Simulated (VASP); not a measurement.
# InGaAs2 (P-4m2) in VASP: a series of runs

Runs on InGaAs2. Level: PBE0. Tasks: single point.

Program: VASP 6.6.1. These are calculated values, not measurements. Logs are shortened: lines on timing, memory, paths and dates and some standing lists are left out, and cuts for length are marked.

## Step 1: The crystal as given

The structure is tetragonal, space group P-4m2 (No. 115). The conventional cell has a = 4.225 Å, b = 4.225 Å, c = 5.962 Å, α = 90.00°, β = 90.00°, γ = 90.00°. Around In (site symmetry -4m2) lie 4 As at 2.65 Å. Around As (site symmetry 2mm) lie 2 Ga at 2.52 Å and 2 In at 2.65 Å. Around Ga (site symmetry -4m2) lie 4 As at 2.52 Å.

The cell comes from a database or a generator and needn't be the stable form of this composition.

## Step 2: Single point, PBE0

POSCAR

```
InGaAs2
1.0
    4.2250012014      0.0000000000      0.0000000000
    0.0000000000      4.2250012014      0.0000000000
    0.0000000000      0.0000000000      5.9621480000
In As Ga
1 2 1
Direct
    0.0000000000      0.0000000000      0.5000000000
    0.0000000000      0.5000000000      0.2315250000
    0.5000000000      0.0000000000      0.7684750000
    0.5000000000      0.5000000000      0.0000000000
```

INCAR.step1

```
PREC = Accurate
ENCUT = 460
EDIFF = 1E-5
ISMEAR = 0
SIGMA = 0.01
LREAL = F
LASPH = T
NELM = 100
ALGO = Normal
ISIF = 2
LWAVE = T
LCHARG = F
NKRED = 1
NBANDS = 26
GGA = PE
```

INCAR.step2

```
PREC = Accurate
ENCUT = 460
EDIFF = 1E-6
ISMEAR = 0
SIGMA = 0.01
LREAL = F
LASPH = T
NELM = 100
ALGO = Normal
ISIF = 2
LWAVE = F
LCHARG = F
GGA = PE
LHFCALC = T
AEXX = 0.25
PRECFOCK = Fast
NKRED = 1
NBANDS = 26
ISTART = 1
```

KPOINTS

```
Automatic mesh
0
Gamma
  5 5 3
```

Potentials or basis: VASP PAW PBE potentials, release 64 (In_d, As, Ga_d).

The run is started by

```bash
cat potpaw_PBE.64/In_d/POTCAR potpaw_PBE.64/As/POTCAR potpaw_PBE.64/Ga_d/POTCAR > POTCAR
cp INCAR.step1 INCAR
mpirun -np 1 vasp_std > vasp.out
cp INCAR.step2 INCAR
mpirun -np 1 vasp_std > vasp.out
```

OUTCAR:

```text
PREC = Accurate
   ENCUT = 460
   EDIFF = 1E-6
   ISMEAR = 0
   LREAL = F
   LASPH = T
   NELM = 100
   ISIF = 2
   GGA = PE
   LHFCALC = T
   AEXX = 0.25
   PRECFOCK = Fast
   NKRED = 1
   ISTART = 1

 Found     12 irreducible k-points:

 Following reciprocal coordinates:
            Coordinates               Weight
  0.000000  0.000000  0.000000      1.000000
  0.200000  0.000000  0.000000      4.000000
  0.400000  0.000000  0.000000      4.000000
  0.200000  0.200000  0.000000      4.000000
  0.400000  0.200000  0.000000      8.000000
  0.400000  0.400000  0.000000      4.000000
   k-points           NKPTS =     12   k-points in BZ     NKDIM =     75   number of bands    NBANDS=     26
   number of dos      NEDOS =    301   number of ions     NIONS =      4
   total plane-waves  NPLWV =  37800
   dimension x,y,z NGX =    30 NGY =   30 NGZ =   42
   dimension x,y,z NGXF=    60 NGYF=   60 NGZF=   84
   ions per type =               1   2   1
   NGX,Y,Z   is equivalent  to a cutoff of  11.80, 11.80, 11.71 a.u.
   NGXF,Y,Z  is equivalent  to a cutoff of  23.61, 23.61, 23.42 a.u.
 SYSTEM =  unknown system
   PREC   = accura    normal or accurate (medium, high low for compatibility)
   ISTART =      1    job   : 0-new  1-cont  2-samecut
   ICHARG =      0    charge: 1-file 2-atom 10-const
   ISPIN  =      1    spin polarized calculation?
   LNONCOLLINEAR =      F non collinear calculations
   LSORBIT =      F    spin-orbit coupling
   LASPH  =      T    aspherical Exc in radial PAW
   ENCUT  =  460.0 eV  33.81 Ry    5.81 a.u.   7.39  7.39 10.43*2*pi/ulx,y,z
   NELM   =    100;   NELMIN=  2; NELMDL=  0     # of ELM steps
   EDIFF  = 0.1E-05   stopping-criterion for ELM
   LREAL  =      F    real-space projection
   EDIFFG = 0.1E-04   stopping-criterion for IOM
   NSW    =      0    number of steps for IOM
   IBRION =     -1    ionic relax: 0-MD 1-quasi-New 2-CG
   NFREE  =      0    steps in history (QN), initial steepest desc. (CG)
   ISIF   =      2    stress and relaxation
   ISYM   =      3    0-nonsym 1-usesym 2-fastsym
   POTIM  = 0.5000    time-step for ionic-motion
   TEBEG  =    0.0;   TEEND  =   0.0 temperature during run
   PSTRESS=    0.0 pullay stress
   NELECT =      36.0000    total number of electrons
   NUPDOWN=      -1.0000    fix difference up-down
   EMIN   =  10.00;   EMAX   =-10.00  energy-range for DOS
   EFERMI =   0.00;   METHOD = LEGACY
   ISMEAR =     0;   SIGMA  =   0.01  broadening in eV -4-tet -1-fermi 0-gaus
   EFERMI_NEDOS =   21; number of points for ismear=-14 and -15
   IALGO  =     38    algorithm
   IMIX   =      1    mixing-type and parameters
     AMIX     =   0.40;   BMIX     =  1.00
     AMIX_MAG =   1.60;   BMIX_MAG =  1.00
  volume/ion in A,a.u.               =      26.61       179.55
  Fermi-wavevector in a.u.,A,eV,Ry     =   1.140662  2.155538 17.702664  1.301109
  Thomas-Fermi vector in A             =   2.277363
   LORBIT       =      0    0 simple, 1 ext, 2 COOP (PROOUT), +10 PAW based schemes
   GGA     = PE    functional components
   LHFCALC =     T    Hartree Fock is set to
   PRECFOCK=fast      Normal, Fast or Accurate (Low or Medium for compatibility)
   ENCUT4O =  -1.0   cutoff for four orbital integrals eV
   NKREDX  =     1    reduce k-point grid by
   NKREDY  =     1    reduce k-point grid by
   NKREDZ  =     1    reduce k-point grid by
   AEXX    =    0.2500 exact exchange contribution
   HFSCREEN=    0.0000 screening length (either q_TF or 0.3 A-1)
   HFSCREENC=   0.0000 screening length for correlation (either q_TF or 0.3 A-1)
   ENCUTFOCK=  -1.0 apply spherical cutoff to Coloumb kernel
   IVDW    =     0    specifies the selected vdW correction
   LEPSILON=     F    determine dielectric tensor
   LRPA    =     F    only Hartree local field effects (RPA)
 non-spin polarized calculation
 Gauss-broadening in eV      SIGMA  =   0.01
  energy-cutoff  :      460.00
  volume of cell :      106.43
 maximum number of plane-waves:      2429
 NGX is ok and might be reduce to    30
  NGX = 16; NGY = 16; NGZ = 24

 number of electron      35.9999990 magnetization

 Free energy of the ion-electron system (eV)
  ---------------------------------------------------
  ext. energy  EPLUGINS =         0.00000000
  ---------------------------------------------------
  free energy    TOTEN  =       -20.71154444 eV

  energy without entropy =      -20.71154444  energy(sigma->0) =      -20.71154444

 E-fermi :   3.0714     XC(G=0):  -7.1857

 val. band max:        2.9960379630   @ k =   0.0000   0.0000   0.0000
 cond. band min:       3.9740560492   @ k =   0.0000   0.0000   0.0000
 fundamental gap:      0.9780180861
 Fermi energy:         3.0714194955

 k-point     1 :       0.0000    0.0000    0.0000
  band No.  band energies     occupation
      1     -14.5040      2.00000
      2     -14.4715      2.00000
      3     -14.4715      2.00000
      4     -14.4401      2.00000
      5     -14.4053      2.00000
      6     -13.2211      2.00000
[... 18 lines left out ...]
     25      11.8510      0.00000
     26      13.9237      0.00000

 k-point     2 :       0.2000    0.0000    0.0000
  band No.  band energies     occupation
      1     -14.5006      2.00000
      2     -14.4757      2.00000
      3     -14.4711      2.00000
      4     -14.4378      2.00000
      5     -14.4069      2.00000
      6     -13.2080      2.00000
[... 18 lines left out ...]
     25      12.4312      0.00000
     26      12.4683      0.00000

 k-point     3 :       0.4000    0.0000    0.0000
  band No.  band energies     occupation
      1     -14.4990      2.00000
      2     -14.4792      2.00000
      3     -14.4705      2.00000
      4     -14.4335      2.00000
      5     -14.4095      2.00000
      6     -13.1944      2.00000
[... 18 lines left out ...]
     25      10.8332      0.00000
     26      10.9621      0.00000

 k-point     4 :       0.2000    0.2000    0.0000
  band No.  band energies     occupation
      1     -14.4984      2.00000
      2     -14.4818      2.00000
      3     -14.4667      2.00000
      4     -14.4363      2.00000
      5     -14.4087      2.00000
      6     -13.1969      2.00000
[... 18 lines left out ...]
     25      10.5000      0.00000
     26      11.0518      0.00000

 k-point     5 :       0.4000    0.2000    0.0000
  band No.  band energies     occupation
      1     -14.4987      2.00000
      2     -14.4873      2.00000
      3     -14.4611      2.00000
      4     -14.4330      2.00000
      5     -14.4117      2.00000
      6     -13.1889      2.00000
[... 18 lines left out ...]
     25      11.5179      0.00000
     26      12.2170      0.00000

 k-point     6 :       0.4000    0.4000    0.0000
  band No.  band energies     occupation
      1     -14.4986      2.00000
      2     -14.4969      2.00000
      3     -14.4494      2.00000
      4     -14.4316      2.00000
      5     -14.4151      2.00000
      6     -13.1822      2.00000
[... 18 lines left out ...]
     25      13.2246      0.00000
     26      13.4306      0.00000

 [... further k-points ...]

------------------------ aborting loop because EDIFF is reached ----------------------------------------

  FORCE on cell =-STRESS in cart. coord.  units (eV):
  Direction    XX          YY          ZZ          XY          YZ          ZX
  --------------------------------------------------------------------------------------
  -------------------------------------------------------------------------------------
  Total       -1.8038733     -1.8038733     -1.6580207      0.0000000      0.0000000      0.0000000
  in kB      -27.1556483    -27.1556483    -24.9599730      0.0000000      0.0000000      0.0000000
  external PRESSURE =     -26.4237566 kB  Pullay stress =       0.0000000 kB

 VOLUME and BASIS-vectors are now :
 -----------------------------------------------------------------------------
  energy-cutoff  :      460.00
  volume of cell :      106.43
      direct lattice vectors                 reciprocal lattice vectors
     4.225001201  0.000000000  0.000000000     0.236686323  0.000000000  0.000000000
     0.000000000  4.225001201  0.000000000     0.000000000  0.236686323  0.000000000
     0.000000000  0.000000000  5.962148000     0.000000000  0.000000000  0.167724786

 POSITION                                       TOTAL-FORCE (eV/Angst)
 -----------------------------------------------------------------------------------
      0.00000      0.00000      2.98107         0.000000      0.000000     -0.000000
      0.00000      2.11250      1.38039        -0.000000     -0.000000     -0.009105
      2.11250      0.00000      4.58176         0.000000      0.000000      0.009105
      2.11250      2.11250      0.00000         0.000000      0.000000     -0.000000
 -----------------------------------------------------------------------------------
    total drift:                               -0.000010      0.000017     -0.000001

  FREE ENERGIE OF THE ION-ELECTRON SYSTEM (eV)
  ---------------------------------------------------
  free  energy   TOTEN  =       -20.7115444414 eV

  energy  without entropy=      -20.7115444414  energy(sigma->0) =      -20.71154444
```

Run time: 11 min. Hardware: 1 thread of Intel Xeon 6975P-C (Granite Rapids), shared host; peak memory 0.22 GiB.

The run converged, but some of its settings lie outside the range that counts as converged, so its numbers aren't taken as properties of the crystal.

What came out:

```yaml
Free_energy: -20.7115 eV
Pressure: -2.6 GPa
Largest_force: 0.009 eV/Å
Band_gap_on_the_k_mesh: 0.98 eV, direct
```

Caveat: the PAW data sets were made with another functional, which shifts forces and pressure a little; spin-orbit coupling is left out, which moves the levels of the heavy elements.

## Step 3: Single point, PBE0

POSCAR is that of step 2.

INCAR.step1

```
PREC = Accurate
ENCUT = 340
EDIFF = 1E-5
ISMEAR = 0
SIGMA = 0.01
LREAL = False
LASPH = True
NELM = 100
ALGO = Normal
ISIF = 2
LWAVE = True
LCHARG = False
NKRED = 1
NBANDS = 26
GGA = PE
```

INCAR.step2

```
PREC = Accurate
ENCUT = 340
EDIFF = 1E-6
ISMEAR = 0
SIGMA = 0.01
LREAL = False
LASPH = True
NELM = 100
ALGO = Normal
ISIF = 2
LWAVE = False
LCHARG = False
GGA = PE
LHFCALC = True
AEXX = 0.25
PRECFOCK = Fast
NKRED = 1
NBANDS = 26
ISTART = 1
```

KPOINTS

```
Automatic mesh
0
Gamma
  3 3 2
```

Potentials or basis: VASP PAW PBE potentials, release 64 (In_d, As, Ga_d).

The run is started by

```bash
cat potpaw_PBE.64/In_d/POTCAR potpaw_PBE.64/As/POTCAR potpaw_PBE.64/Ga_d/POTCAR > POTCAR
cp INCAR.step1 INCAR
mpirun -np 1 vasp_std > vasp.out
cp INCAR.step2 INCAR
mpirun -np 1 vasp_std > vasp.out
```

OUTCAR:

```text
PREC = Accurate
   ENCUT = 340
   EDIFF = 1E-6
   ISMEAR = 0
   LREAL = False
   LASPH = True
   NELM = 100
   ISIF = 2
   GGA = PE
   LHFCALC = True
   AEXX = 0.25
   PRECFOCK = Fast
   NKRED = 1
   ISTART = 1

 Found      6 irreducible k-points:

 Following reciprocal coordinates:
            Coordinates               Weight
  0.000000  0.000000  0.000000      1.000000
  0.333333  0.000000  0.000000      4.000000
  0.333333  0.333333  0.000000      4.000000
  0.000000  0.000000  0.500000      1.000000
  0.333333  0.000000  0.500000      4.000000
  0.333333  0.333333  0.500000      4.000000
   k-points           NKPTS =      6   k-points in BZ     NKDIM =     18   number of bands    NBANDS=     26
   number of dos      NEDOS =    301   number of ions     NIONS =      4
   total plane-waves  NPLWV =  28224
   dimension x,y,z NGX =    28 NGY =   28 NGZ =   36
   dimension x,y,z NGXF=    56 NGYF=   56 NGZF=   72
   ions per type =               1   2   1
   NGX,Y,Z   is equivalent  to a cutoff of  11.02, 11.02, 10.04 a.u.
[... 64 lines left out ...]
  ---------------------------------------------------
  free energy    TOTEN  =       -20.55800930 eV

  energy without entropy =      -20.55800930  energy(sigma->0) =      -20.55800930

 E-fermi :   2.9913     XC(G=0):  -7.1756

 val. band max:        2.9353084262   @ k =   0.0000   0.0000   0.0000
 cond. band min:       4.1001500143   @ k =   0.0000   0.0000   0.0000
 fundamental gap:      1.1648415881
 Fermi energy:         2.9913375224

 k-point     1 :       0.0000    0.0000    0.0000
  band No.  band energies     occupation
      1     -14.4819      2.00000
      2     -14.4604      2.00000
      3     -14.4604      2.00000
      4     -14.4322      2.00000
      5     -14.3830      2.00000
      6     -13.2305      2.00000
[... 163 lines left out ...]
     25      11.3290      0.00000
     26      12.0436      0.00000

------------------------ aborting loop because EDIFF is reached ----------------------------------------

  FORCE on cell =-STRESS in cart. coord.  units (eV):
  Direction    XX          YY          ZZ          XY          YZ          ZX
  --------------------------------------------------------------------------------------
  -------------------------------------------------------------------------------------
  Total       -1.4568583     -1.4568583     -2.5565030      0.0000000      0.0000000      0.0000000
  in kB      -21.9316577    -21.9316577    -38.4857958      0.0000000      0.0000000      0.0000000
  external PRESSURE =     -27.4497037 kB  Pullay stress =       0.0000000 kB

 VOLUME and BASIS-vectors are now :
 -----------------------------------------------------------------------------
  energy-cutoff  :      340.00
  volume of cell :      106.43
      direct lattice vectors                 reciprocal lattice vectors
     4.225001201  0.000000000  0.000000000     0.236686323  0.000000000  0.000000000
     0.000000000  4.225001201  0.000000000     0.000000000  0.236686323  0.000000000
     0.000000000  0.000000000  5.962148000     0.000000000  0.000000000  0.167724786

 POSITION                                       TOTAL-FORCE (eV/Angst)
 -----------------------------------------------------------------------------------
      0.00000      0.00000      2.98107        -0.000000     -0.000000     -0.000000
      0.00000      2.11250      1.38039        -0.000000     -0.000000     -0.087267
      2.11250      0.00000      4.58176        -0.000000      0.000000      0.087267
      2.11250      2.11250      0.00000         0.000000      0.000000     -0.000000
 -----------------------------------------------------------------------------------
    total drift:                               -0.000179      0.000080      0.000024

  FREE ENERGIE OF THE ION-ELECTRON SYSTEM (eV)
  ---------------------------------------------------
  free  energy   TOTEN  =       -20.5580092956 eV

  energy  without entropy=      -20.5580092956  energy(sigma->0) =      -20.55800930
```

OSZICAR.step1:

```text
N       E                     dE             d eps       ncg     rms          rms(c)
DAV:   1     0.232869152445E+03    0.23287E+03   -0.13664E+04   312   0.130E+03
DAV:   2     0.871824593022E+01   -0.22415E+03   -0.21700E+03   328   0.318E+02
DAV:   3    -0.152437297483E+02   -0.23962E+02   -0.23714E+02   404   0.113E+02
DAV:   4    -0.160147661866E+02   -0.77104E+00   -0.76846E+00   350   0.218E+01
DAV:   5    -0.160405853512E+02   -0.25819E-01   -0.25813E-01   478   0.376E+00    0.523E+00
DAV:   6    -0.156477927894E+02    0.39279E+00   -0.63807E-01   432   0.105E+01    0.293E+00
DAV:   7    -0.156138044061E+02    0.33988E-01   -0.31795E-01   464   0.332E+00    0.872E-01
DAV:   8    -0.156150523953E+02   -0.12480E-02   -0.38703E-02   384   0.222E+00    0.301E-01
DAV:   9    -0.156156800601E+02   -0.62766E-03   -0.39348E-03   432   0.881E-01    0.172E-01
DAV:  10    -0.156161190934E+02   -0.43903E-03   -0.71718E-04   342   0.168E-01    0.807E-02
DAV:  11    -0.156162552052E+02   -0.13611E-03   -0.27124E-04   384   0.119E-01    0.381E-02
DAV:  12    -0.156162513886E+02    0.38166E-05   -0.23156E-05   296   0.444E-02
   1 F= -.15616251E+02 E0= -.15615938E+02  d E =-.626877E-03
```

Wall time 5.5 min (1 thread of Intel Xeon Platinum 8488C (Sapphire Rapids), shared host); peak memory 0.17 GiB.

These settings aren't checked as converged: the numbers below hold their error.

Results:

```yaml
Free_energy: -20.5580 eV
Pressure: -2.7 GPa
Largest_force: 0.087 eV/Å
Band_gap_on_the_k_mesh: 1.16 eV, direct
```

Caveat: the k mesh is coarse (spacing up to 0.53 Å⁻¹), so the values aren't converged, least of all with exact exchange; the cutoff is under 1.25 times the usual one of these potentials, so pressure, stress and relaxed cells hold a basis-set (Pulay) error; the PAW data sets were made with another functional, which shifts forces and pressure a little; spin-orbit coupling is left out, which moves the levels of the heavy elements.

## Step 4: Single point, PBE0

POSCAR is that of step 3.

INCAR.step1, as its differences from that of step 3:

```diff
@@ -1,3 +1,3 @@
 PREC = Accurate
-ENCUT = 340
+ENCUT = 400
 EDIFF = 1E-5
@@ -12,3 +12,3 @@
 LCHARG = False
-NKRED = 1
+NKRED = 3
 NBANDS = 26
```

INCAR.step2, as its differences from that of step 3:

```diff
@@ -1,3 +1,3 @@
 PREC = Accurate
-ENCUT = 340
+ENCUT = 400
 EDIFF = 1E-6
@@ -16,3 +16,3 @@
 PRECFOCK = Fast
-NKRED = 1
+NKRED = 3
 NBANDS = 26
```

KPOINTS

```
Automatic mesh
0
Gamma
  3 3 3
```

The run is started by

```bash
cat potpaw_PBE.64/In_d/POTCAR potpaw_PBE.64/As/POTCAR potpaw_PBE.64/Ga_d/POTCAR > POTCAR
cp INCAR.step1 INCAR
mpirun -np 1 vasp_std > vasp.out
cp INCAR.step2 INCAR
mpirun -np 1 vasp_std > vasp.out
```

Wall time 1.9 min (1 thread of Intel Xeon Platinum 8488C (Sapphire Rapids), shared host); peak memory 0.18 GiB.

These settings aren't checked as converged: the numbers below hold their error.

What came out:

```
Free energy            : -22.8941 eV
Pressure               : -3.5 GPa
Largest force          : 0.149 eV/Å
Band gap on the k mesh : 2.20 eV, direct
```

Caveat: the k mesh is coarse (spacing up to 0.50 Å⁻¹), so the values aren't converged, least of all with exact exchange; the PAW data sets were made with another functional, which shifts forces and pressure a little; spin-orbit coupling is left out, which moves the levels of the heavy elements.

## Step 5: For comparison

An earlier run on the cell as given: functional PBE; potentials or basis VASP PAW PBE potentials, release 64 (In_d, As, Ga_d); cutoff 520 eV; k mesh 6 × 6 × 5; occupations fermi-dirac, width 0.05 eV; no spin polarisation.

- Pressure: 0.1 GPa
- Largest force: 0.052 eV/Å
- Band gap on the k mesh: none (metal or under the smearing width)
